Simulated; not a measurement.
Write the native input for the program that does the following.

```yaml
Task: band structure
Functional: LDA
Potentials_or_basis: built-in PAW
Cutoff: "420 eV (not typed: the program's choice for these potentials)"
k_mesh: 7 × 7 × 4
Occupations: fermi-dirac, width 0.05 eV
Spin: no spin polarisation
Path: "[[\"G\", \"M\", \"K\", \"G\", \"A\", \"L\", \"H\", \"A\"], [\"L\", \"M\"], [\"K\", \"H\"]]"
Points_for_each_segment_of_the_path: 14
```

MgTe:

```
CELL_PARAMETERS angstrom
4.52000 0.00000 0.00000
-2.26000 3.91443 0.00000
0.00000 0.00000 7.33000
ATOMIC_POSITIONS crystal
Te 0.66667 0.33333 0.88500
Te 0.33333 0.66667 0.38500
Mg 0.66667 0.33333 0.50000
Mg 0.33333 0.66667 0.00000
```

These files were run (other wordings do the same):

input.yaml

```yaml
crystal:
  lattice:
    - [4.52, 0.0, 0.0]
    - [-2.26, 3.9144348251, 0.0]
    - [0.0, 0.0, 7.33]
  atoms:
    - { symbol: Te, position: [0.6666666667, 0.3333333333, 0.885] }
    - { symbol: Te, position: [0.3333333333, 0.6666666667, 0.385] }
    - { symbol: Mg, position: [0.6666666667, 0.3333333333, 0.5] }
    - { symbol: Mg, position: [0.3333333333, 0.6666666667, 0.0] }
hamiltonian:
  xc: lda
  pseudopotentials: { kind: paw }
kpoints:
  mp_grid: { grid: [7, 7, 4] }
  band_path:
    path:
      - [[0.0, 0.0, 0.0], [0.5, 0.0, 0.0], [0.3333333333, 0.3333333333, 0.0], [0.0, 0.0, 0.0], [0.0, 0.0, 0.5], [0.5, 0.0, 0.5], [0.3333333333, 0.3333333333, 0.5], [0.0, 0.0, 0.5]]
      - [[0.5, 0.0, 0.5], [0.5, 0.0, 0.0]]
      - [[0.3333333333, 0.3333333333, 0.0], [0.3333333333, 0.3333333333, 0.5]]
    npoints: 14
scf:
  occupations: { method: fermi_dirac, width: 0.05 }
  n_extra_bands: 10
output:
  forces: true
  stress: true
  eigenvalues: true
  fatbands: false
```

Potentials or basis: built-in PAW.

Command:

```bash
$ dft run input.yaml --threads 2 --pin off --max-ram 5632MiB --backend cpu --events-out ev --progress --plain --runs-dir out
```

Results of the run:

```yaml
Pressure: -0.1 GPa
Largest_force: 0.219 eV/Å
Band_gap_on_the_k_mesh: 2.32 eV, direct
Band_gap_along_the_path: 2.32 eV, direct
```

Caveat: spin-orbit coupling is left out, which moves the levels of the heavy elements; the PAW data sets come from PBE, with cores solved anew for the run's functional, which leaves a small shift of forces and pressure.

Wall time 17 s on 2 threads of Arm Neoverse V2, with other jobs on the host, peak memory 0.52 GiB.
